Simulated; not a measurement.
# Voltage and energy density of LiPb₈S₈

The calculation used DFT PBE+D3(BJ), scalar-relativistic, plane waves, PAW.

Settings: cutoff 420 eV, Γ-centred mesh 10×10×10 on the computed 2-atom cell, Gaussian smearing of 0.02 eV; no spin polarisation for the host; each changed cell takes a mesh and smearing chosen by its own gap and starts from the host's moments or customary ones, or runs without spin. Cells and atoms are relaxed to the nearest stationary point that keeps the symmetry of their start (forces under 0.02 to 0.04 eV/Å, stress under 0.1 to 0.2 GPa); energies are at zero smearing, without zero-point or thermal terms.

Relaxed PbS, the empty host:

```yaml
crystal:
  lattice:
    - [0.00000, 2.96575, 2.96575]
    - [2.96575, 0.00000, 2.96575]
    - [2.96575, 2.96575, 0.00000]
  atoms:
    - { symbol: Pb, position: [0.00000, 0.00000, 0.00000] }
    - { symbol: S, position: [0.50000, 0.50000, 0.50000] }
```

With Li put in and relaxed:

Space group F-43m (No. 216). a = 11.964 Å, b = 11.964 Å, c = 11.964 Å, α = 90.00°, β = 90.00°, γ = 90.00°
```tsv
atom	site	symmetry	x	y	z
Pb	16e	.3m	0.8637	0.1363	0.8637
Pb	16e	.3m	0.8724	0.3724	0.1276
S	16e	.3m	0.6193	0.3807	0.1193
S	16e	.3m	0.6199	0.6199	0.3801
Li	4a	-43m	0.5000	0.5000	0.0000
```

The cell LiPb8S8 (428.1 Å³, 1921.0 g/mol) and the cell Pb8S8 (417.4 Å³) differ by 1 Li. Moving that ion from the filled cell into Li metal costs E(emptied) + 1 E(Li) − E(filled) = 0.156 eV.

Work out the mean voltage, the capacity and the energy density of the active material.

Each Li carries 1 electron, so V = 0.156 eV / (1 × 1 e) = 0.16 V against Li/Li⁺; entropy and pV terms between solids usually shift this by less than 0.1 V. With F/3.6 = 26,801 mAh/mol the capacity per mass of the filled compound is 26,801 × 1 / 1921.0 = 14 mAh/g, and per volume 26,801 × 1 / (0.6022 × 428.08) = 104 mAh/cm³. Times the voltage: 2 Wh/kg and 16 Wh/L against Li metal; that mass already holds the cycled Li, while the volume of the plated metal, any excess of it and all inactive parts aren't counted. The cell shrinks by 2.5 % on emptying. These are ideal figures for a topotactic reaction: kinetics, other orderings and break-up into other phases aren't tested.

Spin-orbit coupling is left out. An atom lies near a switch of its D3 coefficient C6 between reference coordination numbers, so the dispersion energy changes steeply there and can make or shift the minimum.

Cost: 2 runs of about 3 core-minutes in all, on Arm Neoverse V2 (shared hosts).